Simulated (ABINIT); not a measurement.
Runs of ABINIT 10.8.3 (patched build) on Sn2Pt. It takes space group Fm-3m (No. 225, cubic). Conventional cell: a = 6.425 Å, b = 6.425 Å, c = 6.425 Å, α = 90.00°, β = 90.00°, γ = 90.00°. Pt (site symmetry m-3m) is surrounded by 8 Sn at 2.78 Å. Sn (site symmetry -43m) has 4 Pt at 2.78 Å as nearest neighbours. 

```tsv
level	gap on the mesh (eV)	pressure (GPa)
revPBE	none	7.7
r2SCAN	none	3.1
LDA	none	-1.3
RPBE	none	8.3
BLYP	none	12.6
AM05	none	0.9
PW91	none	6.1
SCAN	none	0.0
PBE	none	6.0
WC	none	(b)
PBEsol	none	(a)
```

Alike in all rows: task single point; potentials or basis JTH PAW PBE v2.0; no spin polarisation; cell as given; k mesh 7 × 7 × 7; cutoff (eV) 707; smearing fermi-dirac 0.05 eV.

Estimate the missing entries.

(a) 1.3; (b) 1.9.

Caveats: the PAW data sets were made with another functional, which shifts forces and pressure a little (some runs).

A k mesh can miss the band edges, and the runs leave out spin-orbit coupling on Pt, Sn.

A gap of «none» marks a metal or a gap under the smearing width.

Timing: 11 timed runs behind this (inputs of 3 atoms) took 79 s to 3.8 min of wall time each (median 1.7 min), on one thread of Arm Neoverse V1. Among them: LDA single point, 79 s; r2SCAN single point, 3.8 min. Launch command: `abinit run.abi > log 2>&1`. Each time covers all that its run computed. The hosts were shared with other jobs.
